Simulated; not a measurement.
Input for the program (plane-wave DFT, PAW):

```yaml
crystal:
  lattice:
    - [2.8725, 1.6584386482, 7.1294333333]
    - [-2.8725, 1.6584386482, 7.1294333333]
    - [0.0, -3.3168772965, 7.1294333333]
  atoms:
    - { symbol: Ba, position: [0.0, 0.0, 0.0] }
    - { symbol: Ba, position: [0.205924, 0.205924, 0.205924] }
    - { symbol: Ba, position: [0.794076, 0.794076, 0.794076] }
    - { symbol: Cr, position: [0.407042, 0.407042, 0.407042], spin: 0.78 }
    - { symbol: Cr, position: [0.592958, 0.592958, 0.592958], spin: 0.78 }
    - { symbol: O, position: [0.72703, 0.24207, 0.72703] }
    - { symbol: O, position: [0.72703, 0.72703, 0.24207] }
    - { symbol: O, position: [0.24207, 0.72703, 0.72703] }
    - { symbol: O, position: [0.27297, 0.75793, 0.27297] }
    - { symbol: O, position: [0.75793, 0.27297, 0.27297] }
    - { symbol: O, position: [0.27297, 0.27297, 0.75793] }
    - { symbol: O, position: [0.32872, 0.32872, 0.32872] }
    - { symbol: O, position: [0.67128, 0.67128, 0.67128] }
basis:
  ecutwfc: 420
kpoints:
  mp_grid: { grid: [6, 6, 6] }
hamiltonian:
  xc: pbe
scf:
  occupations: { method: gaussian, width: 0.1 }
output:
  forces: true
  stress: true
  eigenvalues: true
  populations: true
magnetization:
  spin_polarized: true
relax:
  adjacent_minimum: "off"
  f_tol: 0.005
  max_steps: 80
  cell: { stress_tol: 0.05 }
```

Command:
```bash
dft run input.yaml --threads 4 --pin off --max-ram 10240MiB --backend cpu --events-out ev --progress --plain --runs-dir out
```

The calculation used DFT PBE, scalar-relativistic, plane waves, PAW.

Part of what the program printed, abridged (iterations and final results):

```
SCF iter   1: F=—  HF=-29164.750345 eV  |F-HF|=—  |Δ(HF+E_count)|=         —  Δρ=4.97e-2 (↑4.60e-2 ↓4.97e-2) dr2=2.95e1  dr2_m=7.99e-2  M=1.906 μB ∫|m|=2.044 μB  β_m=0.30  ethr=3.10e-3  ⟨swp⟩=7.6  Hψ=19178  notcnv=0
Mixer restart at iter 1: flushing history
spin=Collinear: Kerker preconditioning applied to the charge; magnetization (m = ρ↑ − ρ↓) channel mixes plain (no charge-response kernel on spin).
SCF iter   2: F=—  HF=-29159.376825 eV  |F-HF|=—  |Δ(HF+E_count)|=    5.37e0  Δρ=2.82e-2 (↑2.11e-2 ↓2.82e-2) dr2=9.40e0  dr2_m=1.44e-1  M=2.000 μB ∫|m|=2.063 μB  β_m=0.42  ethr=3.10e-3  ⟨swp⟩=4.3  Hψ=9802  notcnv=0  defer=316
SCF iter   3: F=—  HF=-29156.919844 eV  |F-HF|=—  |Δ(HF+E_count)|=    2.46e0  Δρ=1.22e-2 (↑1.22e-2 ↓1.10e-2) dr2=2.16e0  dr2_m=5.14e-2  M=2.000 μB ∫|m|=2.086 μB  β_m=0.62  ethr=3.10e-3  ⟨swp⟩=3.8  Hψ=7258  notcnv=0  defer=362
SCF iter   4: F=—  HF=-29156.648421 eV  |F-HF|=—  |Δ(HF+E_count)|=   2.71e-1  Δρ=6.35e-3 (↑6.35e-3 ↓5.20e-3) dr2=4.62e-1  dr2_m=1.41e-3  M=2.000 μB ∫|m|=2.144 μB  β_m=0.74  ethr=2.04e-3  ⟨swp⟩=3.3  Hψ=8480  notcnv=0  defer=497
SCF iter   5: F=—  HF=-29156.674304 eV  |F-HF|=—  |Δ(HF+E_count)|=   2.59e-2  Δρ=3.40e-3 (↑3.40e-3 ↓3.06e-3) dr2=9.92e-2  dr2_m=3.77e-4  M=2.000 μB ∫|m|=2.165 μB  β_m=0.79  ethr=4.35e-4  ⟨swp⟩=2.3  Hψ=6997  notcnv=0  defer=503
SCF iter   6: F=—  HF=-29156.655765 eV  |F-HF|=—  |Δ(HF+E_count)|=         —  Δρ=2.56e-3 (↑2.56e-3 ↓2.51e-3) dr2=7.10e-2  dr2_m=3.33e-5  M=2.000 μB ∫|m|=2.177 μB  β_m=0.79  ethr=9.36e-5  ⟨swp⟩=2.0  Hψ=7838  notcnv=0  defer=503
Mixer restart at iter 6: flushing history
SCF iter   7: F=—  HF=-29156.666886 eV  |F-HF|=—  |Δ(HF+E_count)|=   1.11e-2  Δρ=2.52e-3 (↑2.52e-3 ↓2.30e-3) dr2=3.97e-2  dr2_m=1.19e-4  M=2.000 μB ∫|m|=2.179 μB  β_m=0.63  ethr=6.70e-5  ⟨swp⟩=2.1  Hψ=7603  notcnv=0  defer=503
SCF iter   8: F=—  HF=-29156.659862 eV  |F-HF|=—  |Δ(HF+E_count)|=   7.02e-3  Δρ=6.34e-4 (↑5.82e-4 ↓6.34e-4) dr2=1.06e-2  dr2_m=5.99e-6  M=2.000 μB ∫|m|=2.178 μB  β_m=0.79  ethr=3.74e-5  ⟨swp⟩=2.0  Hψ=6778  notcnv=0  defer=503
SCF iter   9: F=—  HF=-29156.659608 eV  |F-HF|=—  |Δ(HF+E_count)|=   2.54e-4  Δρ=2.59e-4 (↑2.59e-4 ↓2.56e-4) dr2=2.26e-3  dr2_m=9.04e-7  M=2.000 μB ∫|m|=2.178 μB  β_m=0.89  ethr=9.98e-6  ⟨swp⟩=1.9  Hψ=6248  notcnv=0  defer=503
SCF iter  10: F=—  HF=-29156.659416 eV  |F-HF|=—  |Δ(HF+E_count)|=   1.92e-4  Δρ=2.13e-4 (↑1.94e-4 ↓2.13e-4) dr2=8.08e-4  dr2_m=1.35e-6  M=2.000 μB ∫|m|=2.178 μB  β_m=0.90  ethr=2.13e-6  ⟨swp⟩=2.1  Hψ=6521  notcnv=0  defer=503
SCF iter  11: F=—  HF=-29156.659211 eV  |F-HF|=—  |Δ(HF+E_count)|=   2.05e-4  Δρ=2.25e-4 (↑2.25e-4 ↓2.09e-4) dr2=3.96e-4  dr2_m=2.78e-7  M=2.000 μB ∫|m|=2.178 μB  β_m=0.83  ethr=7.62e-7  ⟨swp⟩=2.0  Hψ=6159  notcnv=0  defer=503
SCF iter  12: F=—  HF=-29156.659243 eV  |F-HF|=—  |Δ(HF+E_count)|=   3.15e-5  Δρ=1.02e-4 (↑1.02e-4 ↓1.00e-4) dr2=1.07e-4  dr2_m=5.06e-8  M=2.000 μB ∫|m|=2.178 μB  β_m=0.69  ethr=3.74e-7  ⟨swp⟩=2.0  Hψ=7695  notcnv=0  defer=503
SCF iter  13: F=—  HF=-29156.659234 eV  |F-HF|=—  |Δ(HF+E_count)|=   8.66e-6  Δρ=2.11e-5 (↑2.04e-5 ↓2.11e-5) dr2=1.47e-5  dr2_m=9.07e-9  M=2.000 μB ∫|m|=2.178 μB  β_m=0.85  ethr=1.01e-7  ⟨swp⟩=2.0  Hψ=6794  notcnv=0  defer=503
SCF iter  14: F=—  HF=-29156.658719 eV  |F-HF|=—  |Δ(HF+E_count)|=   5.15e-4  Δρ=8.51e-6 (↑8.51e-6 ↓8.39e-6) dr2=1.14e-6  dr2_m=5.52e-9  M=2.000 μB ∫|m|=2.178 μB  β_m=0.92  ethr=1.39e-8  ⟨swp⟩=2.0  Hψ=7708  notcnv=0  defer=503
SCF iter  15: F=—  HF=-29156.658719 eV  |F-HF|=—  |Δ(HF+E_count)|=   1.84e-7  Δρ=4.31e-6 (↑3.28e-6 ↓4.31e-6) dr2=1.36e-7  dr2_m=9.78e-10  M=2.000 μB ∫|m|=2.178 μB  β_m=0.94  ethr=1.07e-9  ⟨swp⟩=2.0  Hψ=7217  notcnv=0  defer=503
SCF iter  16: F=—  HF=-29156.658719 eV  |F-HF|=—  |Δ(HF+E_count)|=   4.03e-9  Δρ=1.36e-6 (↑1.28e-6 ↓1.36e-6) dr2=1.61e-8  dr2_m=1.07e-10  M=2.000 μB ∫|m|=2.178 μB  β_m=0.97  ethr=1.28e-10  ⟨swp⟩=2.1  Hψ=6616  notcnv=0  defer=503
SCF iter  17: F=-29156.658719 eV  HF=-29156.658719 eV  |F-HF|=3.38e-8  |Δ(HF+E_count)|=   4.79e-9  Δρ=2.05e-6 (↑2.05e-6 ↓1.95e-6) dr2=3.67e-8  dr2_m=1.85e-11  M=2.000 μB ∫|m|=2.178 μB  ethr=1.52e-11  ⟨swp⟩=11.7  Hψ=22269  notcnv=0
SCF 1 converged in 17 iterations: F = -29156.658719 eV  dr2 = 3.67e-8
relax step   1: F+E_penalty+E_count = -29156.65871881 eV  Δ(F+E_penalty+E_count) = +0.000e0 eV  max|allowed force component| = 4.711e-1 eV/Å  Δτ_max = 0.0000 Å  P = +2.118 GPa  Ω = 203.782 Å³  (17 SCF iters, dr2 threshold 1.00e-7 eV, accepted)
Crystal: 13 atoms, lattice volume = 221.130 Å³
Basis set: ecut = 420 eV, 4303 PW (Γ), exchange–correlation on 108×108×108 points (8 copies of the dense FFT grid, shifted against one another)
Initial density: handed on by an earlier stage of this run
Starting moments: Σ|m| = 1.56 μB on 2 of 13 sites; this step starts from the density that it was given
Initial wavefunctions: those handed on with the density
SCF iter   1: F=—  HF=-29156.472914 eV  |F-HF|=—  |Δ(HF+E_count)|=         —  Δρ=5.88e-3 (↑5.88e-3 ↓5.77e-3) dr2=2.99e-1  dr2_m=7.36e-3  M=2.000 μB ∫|m|=2.193 μB  β_m=0.30  ethr=2.80e-4  ⟨swp⟩=2.2  Hψ=21904  notcnv=0
spin=Collinear: Kerker preconditioning applied to the charge; magnetization (m = ρ↑ − ρ↓) channel mixes plain (no charge-response kernel on spin).
SCF iter   2: F=—  HF=-29156.450645 eV  |F-HF|=—  |Δ(HF+E_count)|=   2.23e-2  Δρ=3.60e-3 (↑3.58e-3 ↓3.60e-3) dr2=1.19e-1  dr2_m=3.70e-3  M=2.000 μB ∫|m|=2.191 μB  β_m=0.46  ethr=2.80e-4  ⟨swp⟩=2.0  Hψ=5879  notcnv=0
SCF iter   3: F=—  HF=-29156.438623 eV  |F-HF|=—  |Δ(HF+E_count)|=   1.20e-2  Δρ=1.54e-3 (↑1.54e-3 ↓1.52e-3) dr2=3.41e-2  dr2_m=5.25e-4  M=2.000 μB ∫|m|=2.185 μB  β_m=0.65  ethr=1.13e-4  ⟨swp⟩=2.0  Hψ=4793  notcnv=0
SCF iter   4: F=—  HF=-29156.435996 eV  |F-HF|=—  |Δ(HF+E_count)|=   2.63e-3  Δρ=5.98e-4 (↑5.98e-4 ↓5.48e-4) dr2=5.19e-3  dr2_m=2.31e-5  M=2.000 μB ∫|m|=2.181 μB  β_m=0.82  ethr=3.22e-5  ⟨swp⟩=2.0  Hψ=8191  notcnv=0  defer=1
SCF iter   5: F=—  HF=-29156.436232 eV  |F-HF|=—  |Δ(HF+E_count)|=   2.36e-4  Δρ=5.86e-4 (↑5.81e-4 ↓5.86e-4) dr2=4.36e-3  dr2_m=2.32e-6  M=2.000 μB ∫|m|=2.181 μB  β_m=0.71  ethr=4.90e-6  ⟨swp⟩=2.1  Hψ=7139  notcnv=0  defer=1
SCF iter   6: F=—  HF=-29156.435605 eV  |F-HF|=—  |Δ(HF+E_count)|=   6.27e-4  Δρ=2.31e-4 (↑2.31e-4 ↓1.88e-4) dr2=6.27e-4  dr2_m=2.96e-6  M=2.000 μB ∫|m|=2.182 μB  β_m=0.82  ethr=4.11e-6  ⟨swp⟩=2.0  Hψ=7150  notcnv=0  defer=1
SCF iter   7: F=—  HF=-29156.435686 eV  |F-HF|=—  |Δ(HF+E_count)|=   8.11e-5  Δρ=1.55e-4 (↑1.55e-4 ↓1.42e-4) dr2=3.23e-4  dr2_m=1.69e-7  M=2.000 μB ∫|m|=2.182 μB  β_m=0.91  ethr=5.92e-7  ⟨swp⟩=2.3  Hψ=7336  notcnv=0  defer=1
SCF iter   8: F=—  HF=-29156.435671 eV  |F-HF|=—  |Δ(HF+E_count)|=   1.47e-5  Δρ=7.41e-5 (↑7.41e-5 ↓5.52e-5) dr2=5.47e-5  dr2_m=2.35e-7  M=2.000 μB ∫|m|=2.182 μB  β_m=0.95  ethr=3.04e-7  ⟨swp⟩=2.0  Hψ=6463  notcnv=0  defer=1
SCF iter   9: F=—  HF=-29156.435670 eV  |F-HF|=—  |Δ(HF+E_count)|=   1.25e-6  Δρ=2.79e-5 (↑2.79e-5 ↓2.58e-5) dr2=1.40e-5  dr2_m=5.76e-9  M=2.000 μB ∫|m|=2.182 μB  β_m=0.98  ethr=5.16e-8  ⟨swp⟩=2.5  Hψ=7545  notcnv=0  defer=1
   ...
SCF iter   2: F=—  HF=-29156.693092 eV  |F-HF|=—  |Δ(HF+E_count)|=   1.46e-4  Δρ=6.73e-5 (↑6.73e-5 ↓6.09e-5) dr2=4.22e-5  dr2_m=4.09e-7  M=2.000 μB ∫|m|=2.185 μB  β_m=0.48  ethr=1.63e-7  ⟨swp⟩=2.0  Hψ=6540  notcnv=0
SCF iter   3: F=—  HF=-29156.693089 eV  |F-HF|=—  |Δ(HF+E_count)|=   2.71e-6  Δρ=3.25e-5 (↑3.25e-5 ↓3.22e-5) dr2=2.04e-5  dr2_m=1.23e-7  M=2.000 μB ∫|m|=2.185 μB  β_m=0.62  ethr=3.98e-8  ⟨swp⟩=2.3  Hψ=7356  notcnv=0
SCF iter   4: F=—  HF=-29156.693091 eV  |F-HF|=—  |Δ(HF+E_count)|=   2.38e-6  Δρ=2.37e-5 (↑2.37e-5 ↓2.26e-5) dr2=5.27e-6  dr2_m=8.57e-9  M=2.000 μB ∫|m|=2.185 μB  β_m=0.67  ethr=1.93e-8  ⟨swp⟩=2.0  Hψ=6312  notcnv=0
SCF iter   5: F=—  HF=-29156.693095 eV  |F-HF|=—  |Δ(HF+E_count)|=   3.41e-6  Δρ=1.61e-5 (↑1.37e-5 ↓1.61e-5) dr2=2.89e-6  dr2_m=4.91e-9  M=2.000 μB ∫|m|=2.185 μB  β_m=0.79  ethr=4.97e-9  ⟨swp⟩=2.0  Hψ=6091  notcnv=0
SCF iter   6: F=—  HF=-29156.693097 eV  |F-HF|=—  |Δ(HF+E_count)|=   1.88e-6  Δρ=5.78e-6 (↑5.78e-6 ↓4.76e-6) dr2=2.80e-7  dr2_m=5.89e-9  M=2.000 μB ∫|m|=2.185 μB  β_m=0.89  ethr=2.73e-9  ⟨swp⟩=2.2  Hψ=7687  notcnv=0
SCF iter   7: F=—  HF=-29156.693097 eV  |F-HF|=—  |Δ(HF+E_count)|=   3.65e-8  Δρ=3.65e-6 (↑3.65e-6 ↓2.94e-6) dr2=9.68e-8  dr2_m=5.63e-10  M=2.000 μB ∫|m|=2.185 μB  β_m=0.86  ethr=2.64e-10  ⟨swp⟩=2.0  Hψ=7735  notcnv=0
SCF iter   8: F=—  HF=-29156.693097 eV  |F-HF|=—  |Δ(HF+E_count)|=   2.31e-9  Δρ=1.14e-6 (↑1.03e-6 ↓1.14e-6) dr2=2.46e-8  dr2_m=3.77e-11  M=2.000 μB ∫|m|=2.185 μB  β_m=0.93  ethr=9.14e-11  ⟨swp⟩=2.0  Hψ=7514  notcnv=0
SCF iter   9: F=—  HF=-29156.693097 eV  |F-HF|=—  |Δ(HF+E_count)|=   1.81e-8  Δρ=2.52e-6 (↑2.35e-6 ↓2.52e-6) dr2=6.92e-8  dr2_m=2.69e-11  M=2.000 μB ∫|m|=2.185 μB  β_m=0.96  ethr=2.32e-11  ⟨swp⟩=2.0  Hψ=5960  notcnv=0
SCF iter  10: F=-29156.693097 eV  HF=-29156.693097 eV  |F-HF|=1.04e-9  |Δ(HF+E_count)|=   7.93e-9  Δρ=3.26e-7 (↑3.25e-7 ↓3.26e-7) dr2=1.30e-9  dr2_m=6.52e-13  M=2.000 μB ∫|m|=2.185 μB  ethr=2.32e-11  ⟨swp⟩=2.9  Hψ=13323  notcnv=0
SCF 9 converged in 10 iterations: F = -29156.693097 eV  dr2 = 1.30e-9
relax step   9: F+E_penalty+E_count = -29156.69309663 eV  Δ(F+E_penalty+E_count) = +1.126e-3 eV  max|allowed force component| = 4.566e-3 eV/Å  Δτ_max = 0.0014 Å  P = -0.015 GPa  Ω = 208.957 Å³  energy of the carried Pulay correction = -1.295e-3 eV  (10 SCF iters, dr2 threshold 5.17e-8 eV, accepted)
SCF iter   1: F=—  HF=-29156.694054 eV  |F-HF|=—  |Δ(HF+E_count)|=         —  Δρ=3.89e-5 (↑3.89e-5 ↓3.39e-5) dr2=3.07e-7  dr2_m=2.99e-8  M=2.000 μB ∫|m|=2.185 μB  β_m=0.65  ethr=7.10e-7  ⟨swp⟩=3.2  Hψ=29154  notcnv=0
spin=Collinear: Kerker preconditioning applied to the charge; magnetization (m = ρ↑ − ρ↓) channel mixes plain (no charge-response kernel on spin).
SCF iter   2: F=—  HF=-29156.694383 eV  |F-HF|=—  |Δ(HF+E_count)|=   3.30e-4  Δρ=1.40e-5 (↑1.40e-5 ↓1.22e-5) dr2=5.97e-8  dr2_m=3.69e-9  M=2.000 μB ∫|m|=2.185 μB  β_m=0.58  ethr=2.89e-10  ⟨swp⟩=3.5  Hψ=8912  notcnv=0
SCF iter   3: F=—  HF=-29156.694402 eV  |F-HF|=—  |Δ(HF+E_count)|=   1.88e-5  Δρ=4.65e-6 (↑4.65e-6 ↓4.10e-6) dr2=4.98e-9  dr2_m=3.89e-10  M=2.000 μB ∫|m|=2.185 μB  β_m=0.65  ethr=5.64e-11  ⟨swp⟩=2.0  Hψ=7231  notcnv=0
SCF iter   4: F=—  HF=-29156.694404 eV  |F-HF|=—  |Δ(HF+E_count)|=   2.17e-6  Δρ=2.56e-7 (↑2.45e-7 ↓2.56e-7) dr2=5.84e-10  dr2_m=5.66e-12  M=2.000 μB ∫|m|=2.185 μB  β_m=0.66  ethr=4.70e-12  ⟨swp⟩=2.0  Hψ=7147  notcnv=0
SCF iter   5: F=—  HF=-29156.694404 eV  |F-HF|=—  |Δ(HF+E_count)|=  1.67e-10  Δρ=1.64e-7 (↑1.30e-7 ↓1.64e-7) dr2=2.70e-10  dr2_m=2.51e-12  M=2.000 μB ∫|m|=2.185 μB  β_m=0.83  ethr=1.00e-12  ⟨swp⟩=2.0  Hψ=7137  notcnv=0
SCF iter   6: F=—  HF=-29156.694404 eV  |F-HF|=—  |Δ(HF+E_count)|=  2.18e-11  Δρ=1.01e-7 (↑9.10e-8 ↓1.01e-7) dr2=1.05e-10  dr2_m=6.50e-13  M=2.000 μB ∫|m|=2.185 μB  β_m=0.89  ethr=1.00e-12  ⟨swp⟩=1.5  Hψ=4550  notcnv=0
SCF iter   7: F=—  HF=-29156.694404 eV  |F-HF|=—  |Δ(HF+E_count)|=  1.67e-10  Δρ=8.90e-8 (↑8.90e-8 ↓6.62e-8) dr2=4.52e-11  dr2_m=3.87e-13  M=2.000 μB ∫|m|=2.185 μB  β_m=0.73  ethr=1.00e-12  ⟨swp⟩=2.1  Hψ=6059  notcnv=0
SCF iter   8: F=—  HF=-29156.694404 eV  |F-HF|=—  |Δ(HF+E_count)|=  2.91e-11  Δρ=4.10e-8 (↑4.10e-8 ↓3.51e-8) dr2=1.36e-11  dr2_m=4.42e-14  M=2.000 μB ∫|m|=2.185 μB  β_m=0.87  ethr=1.00e-12  ⟨swp⟩=1.0  Hψ=4288  notcnv=0
SCF iter   9: F=-29156.694404 eV  HF=-29156.694404 eV  |F-HF|=3.64e-12  |Δ(HF+E_count)|=  3.64e-12  Δρ=2.62e-8 (↑2.62e-8 ↓2.60e-8) dr2=7.82e-12  dr2_m=2.95e-15  M=2.000 μB ∫|m|=2.185 μB  ethr=1.00e-12  ⟨swp⟩=3.1  Hψ=12345  notcnv=0
SCF 10 converged in 9 iterations: F = -29156.694404 eV  dr2 = 7.82e-12
an SCF from antiferromagnetic starting moments (0.00, 0.00, 0.00, -2.00, 2.00, 0.00, 0.00, 0.00, 0.00, 0.00, 0.00, 0.00, 0.00 Bohr magnetons, atom by atom) was not made, so that it is not known whether that order lies lower: the deck asks for what bars it, or types moments that do (magnetization.spin_polarized, in the input reference, names some of the keys), or the run goes by scf.lower_state_search: light, the default, which as a rule tries one only behind a close that has lost an order of both signs, or on which an open d or half-filled 4f shell of a PAW file has lost a moment that was set nearer to Hund's than to what is left; or, under a Hubbard U, one that names an f shell that the inp ...
SCF converged after 9 iterations
Magnetization: 2.0000 μB (54.0000 up, 52.0000 down)
Absolute magnetization: 2.1956 μB (∫|ρ↑−ρ↓|, with the PAW one-centre terms)
Spin contamination: 0.0286 ħ² per cell (⟨S²⟩ above its minimum at these occupations)
Per-site moments (μB) at R_I (Å): [(0.00284882, 1.14540998), (0.00493842, 1.07844433), (0.00493842, 1.07844433), (0.71771779, 0.69808405), (0.71771779, 0.69808405), (0.00756701, 0.70783189), (0.00756701, 0.70783189), (0.00756701, 0.70783189), (0.00756701, 0.70783189), (0.00756701, 0.70783189), (0.00756701, 0.70783189), (0.00682908, 0.69808405), (0.00682908, 0.69808405)]
Free energy (F): -29156.694404 eV
Harris-Foulkes:  -29156.694404 eV  (|F-HF|=3.64e-12)
Internal energy: -29156.634997 eV  (E = F + TS)
E sigma→0 (E₀):  -29156.664701 eV
Entropy (-TS):   -0.059408 eV (-4.570 meV/atom)
Fermi energy:    9.521724 eV
--- Per-component energies (eV) ---
  E_band       = -735.295936
  E_kinetic    = 2582.713873
  E_local      = -8503.742940  (includes V_loc(G=0)·N_el)
  E_nonlocal   = 709.116144
  E_hartree    = 3428.142306
  E_xc         = -1375.262485
  E_vxc        = -1517.618339  (∫ρ·V_xc dr)
  E_paw        = -19325.586850  (= ΣΔE_a)
  E_vpaw       = -862.069122  (= ΣTr[D̂ρ^β])
  E_aug_tail   = 0.019996  (compensation charges beyond the density's cutoff)
  E_ewald      = -6672.035041
  E_smearing   = -0.059408  (= −TS)
--- Forces (eV/Å), atoms counted from 1 ---
  atom   1  Ba     0.00000000     0.00000000     0.00000000
  atom   2  Ba     0.00000000     0.00000000     0.00383548
  atom   3  Ba     0.00000000     0.00000000    -0.00383548
  atom   4  Cr     0.00000000     0.00000000    -0.00250702
  atom   5  Cr     0.00000000     0.00000000     0.00250702
  atom   6  O      0.00180074    -0.00103966    -0.00118540
  atom   7  O      0.00000000     0.00207931    -0.00118540
  atom   8  O     -0.00180074    -0.00103966    -0.00118540
  atom   9  O     -0.00180074     0.00103966     0.00118540
  atom  10  O      0.00180074     0.00103966     0.00118540
  atom  11  O      0.00000000    -0.00207931     0.00118540
  atom  12  O      0.00000000     0.00000000     0.00462556
  atom  13  O      0.00000000     0.00000000    -0.00462556
--- Stress (GPa, compression-positive) ---
       -0.002563       0.000000       0.000000
        0.000000      -0.002563       0.000000
        0.000000       0.000000      -0.025341
  P = ⅓ Tr σ = -0.0102 GPa (-0.102 kbar)
--- Band table (eV; the first three rows and the last of 64) ---
  k-point 0 ↑: bands = ["-64.5220", "-64.5219", "-35.9250", "-35.9237", "-35.9189", "-35.9189", "-35.9188", "-35.9188", "-18.1224", "-17.9364", "-17.8360", "-9.5482", "-9.5189", "-9.0398", "-9.0398", "-9.0321", "-8.9448", "-8.9448", "-8.9333", "-3.6644", "-3.6644", "-3.3317", "-3.2921", "-3.2921", "-3.0208", "-2.9485", "-2.9485", "-2.8882", "3.7149", "3.8145", "3.8145", "3.9434", "3.9469", "4.0316", "4.0316", "4.1001", "4.1001", "4.2024", "4.2024", "4.2553", "4.9448", "5.1021", "5.1021", "5.3654", "5.3654", "5.8509", "6.3628", "6.3628", "6.3729", "6.3931", "6.3931", "6.5722", "9.4905", "9.4905", "9.4991", "9.4991", "11.2731", "11.3804", "11.3804", "11.5098", "11.5098", "11.5593", "12.3273",  ...
  k-point 1 ↑: bands = ["-64.5220", "-64.5219", "-35.9250", "-35.9237", "-35.9189", "-35.9188", "-35.9188", "-35.9188", "-18.1095", "-17.9460", "-17.8366", "-9.5402", "-9.5210", "-9.0848", "-9.0456", "-9.0246", "-8.9990", "-8.9488", "-8.8983", "-3.6394", "-3.5723", "-3.3843", "-3.2618", "-3.1869", "-3.0372", "-2.9579", "-2.9307", "-2.8927", "3.5950", "3.7381", "3.7935", "3.8382", "3.9591", "3.9777", "4.0383", "4.1116", "4.2128", "4.2214", "4.2517", "4.3906", "4.9595", "5.0229", "5.0987", "5.3871", "5.3940", "5.7777", "6.1700", "6.3471", "6.3782", "6.3958", "6.4029", "6.5011", "9.4207", "9.5044", "9.5141", "9.5817", "11.2110", "11.2809", "11.3097", "11.3846", "11.5037", "11.5117", "12.7034",  ...
  k-point 2 ↑: bands = ["-64.5220", "-64.5219", "-35.9249", "-35.9237", "-35.9189", "-35.9188", "-35.9188", "-35.9188", "-18.0775", "-17.9711", "-17.8382", "-9.5824", "-9.4470", "-9.1511", "-9.1234", "-9.0570", "-8.9673", "-8.9569", "-8.8969", "-3.5862", "-3.4119", "-3.3532", "-3.2041", "-3.1015", "-3.0462", "-2.9756", "-2.9076", "-2.8951", "3.4727", "3.5146", "3.7418", "3.8822", "3.8845", "3.9223", "4.0148", "4.1170", "4.1773", "4.2131", "4.4551", "4.5127", "4.9746", "5.1271", "5.1598", "5.2833", "5.4603", "5.6195", "5.8490", "6.2223", "6.3024", "6.3933", "6.4766", "6.4927", "9.2715", "9.5636", "9.5749", "9.6864", "10.9672", "11.0809", "11.1848", "11.3020", "11.4296", "11.4730", "13.1122",  ...
  k-point 31 ↓: bands = ["-63.5022", "-63.5022", "-35.0013", "-35.0005", "-34.9096", "-34.9096", "-34.9093", "-34.9093", "-18.1076", "-17.9374", "-17.8352", "-9.5677", "-9.5412", "-8.9825", "-8.9825", "-8.9387", "-8.9387", "-8.9155", "-8.8628", "-3.6538", "-3.6538", "-3.3664", "-3.1379", "-3.1379", "-3.0828", "-3.0828", "-3.0200", "-2.9034", "3.6418", "3.7594", "3.9868", "3.9868", "4.3237", "4.3237", "4.3414", "4.3414", "4.5035", "4.5226", "4.6164", "4.6164", "4.7612", "4.7612", "5.1281", "5.6723", "5.6723", "5.7167", "6.3148", "6.3148", "6.4332", "6.6111", "6.7309", "6.7309", "10.5039", "10.5039", "10.5124", "10.5124", "11.3780", "11.4964", "11.5837", "11.5837", "11.9382", "11.9382", "12.93 ...
--- Relaxed structure (8 steps of the walk, 7 accepted, 2 SCFs on fresh bases) ---
  F+E_penalty+E_count = -29156.69440444 eV   max|allowed force component| = 4.626e-3 eV/Å   (the final SCF, on the basis selected at the relaxed cell)
  cell:  # Å, volume = 208.9567 Å³
    - [2.90227640, 1.67563006, 7.16123828]
    - [-2.90227640, 1.67563006, 7.16123828]
    - [0.0, -3.35126012, 7.16123828]
  atoms:
    - { symbol: Ba, position: [0.0, 0.0, 0.0] }
    - { symbol: Ba, position: [0.20643186, 0.20643186, 0.20643186] }
    - { symbol: Ba, position: [0.79356813, 0.79356813, 0.79356813] }
    - { symbol: Cr, position: [0.40689698, 0.40689698, 0.40689698] }
    - { symbol: Cr, position: [0.59310301, 0.59310301, 0.59310301] }
    - { symbol: O, position: [0.72632150, 0.24496862, 0.72632150] }
    - { symbol: O, position: [0.72632150, 0.72632150, 0.24496862] }
    - { symbol: O, position: [0.24496862, 0.72632150, 0.72632150] }
    - { symbol: O, position: [0.27367849, 0.75503137, 0.27367849] }
    - { symbol: O, position: [0.75503137, 0.27367849, 0.27367849] }
    - { symbol: O, position: [0.27367849, 0.27367849, 0.75503137] }
    - { symbol: O, position: [0.32812453, 0.32812453, 0.32812453] }
    - { symbol: O, position: [0.67187546, 0.67187546, 0.67187546] }
--- Löwdin populations: 13 sites ---
  site symbol q [e]    m [muB]
     0     Ba      8.2259     0.0223
     1     Ba      8.2286     0.0111
     2     Ba      8.2286     0.0111
     3     Cr     12.7809     0.8305
     4     Cr     12.7809     0.8305
     5      O      6.8509     0.0226
     6      O      6.8509     0.0226
     7      O      6.8509     0.0226
     8      O      6.8509     0.0226
     9      O      6.8509     0.0226
    10      O      6.8509     0.0226
    11      O      6.7933     0.0223
    12      O      6.7933     0.0223
  spilling = 0.010026 (of n_electrons = 106.000000)
```

The relaxation met its thresholds.

Time: 2.2 min on 4 threads of Intel(R) Xeon(R) 6975P-C (Granite Rapids) (shared host), peak memory 1.3 GiB.

Spin-orbit coupling is left out, which matters for the bands of heavy elements. Moments started parallel, and an antiferromagnetic order may lie lower.